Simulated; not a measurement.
Here is a calculation.

The input input.yaml:

```yaml
crystal:
  lattice:
    - [3.496, 0.0, 0.0]
    - [0.0, 6.282, 0.0]
    - [0.0, 0.0, 14.07]
  atoms:
    - { symbol: W, position: [0.0, 0.9005, 0.5] }
    - { symbol: W, position: [0.5, 0.0995, 0.0] }
    - { symbol: W, position: [0.5, 0.5414, 0.5149] }
    - { symbol: W, position: [0.0, 0.4586, 0.0149] }
    - { symbol: Te, position: [0.5, 0.8002, 0.36] }
    - { symbol: Te, position: [0.0, 0.1998, 0.86] }
    - { symbol: Te, position: [0.0, 0.8517, 0.1107] }
    - { symbol: Te, position: [0.5, 0.1483, 0.6107] }
    - { symbol: Te, position: [0.5, 0.3559, 0.1551] }
    - { symbol: Te, position: [0.0, 0.6441, 0.6551] }
    - { symbol: Te, position: [0.0, 0.2941, 0.4035] }
    - { symbol: Te, position: [0.5, 0.7059, 0.9035] }
hamiltonian:
  xc: lda
  pseudopotentials: { kind: paw }
kpoints:
  mp_grid: { grid: [8, 5, 2] }
scf:
  occupations: { method: fermi_dirac, width: 0.05 }
output:
  forces: true
  stress: true
relax:
  f_tol: 0.01
  max_steps: 40
  cell: { stress_tol: 0.05 }
```

Potentials or basis: built-in PAW.

Launch:

```console
$ dft run input.yaml --threads 2 --pin off --max-ram 5120MiB --backend cpu --events-out ev --progress --plain --runs-dir out
```

(1) Predict the space group after relaxing (to 0.05 Å).

(2) Estimate the relaxed cell.

## Answers

(1) Pmn2_1 (No. 31).

(2) a = 3.455 Å, b = 6.219 Å, c = 13.743 Å, α = 90.00°, β = 90.00°, γ = 90.00°.

Time and hardware: the LDA cell relaxation behind this (12 atoms in its input) took 6.6 min on 2 threads of Arm Neoverse V1, with a peak memory of 1.1 GiB. The host was shared, so the time is rough. The program was a development build.
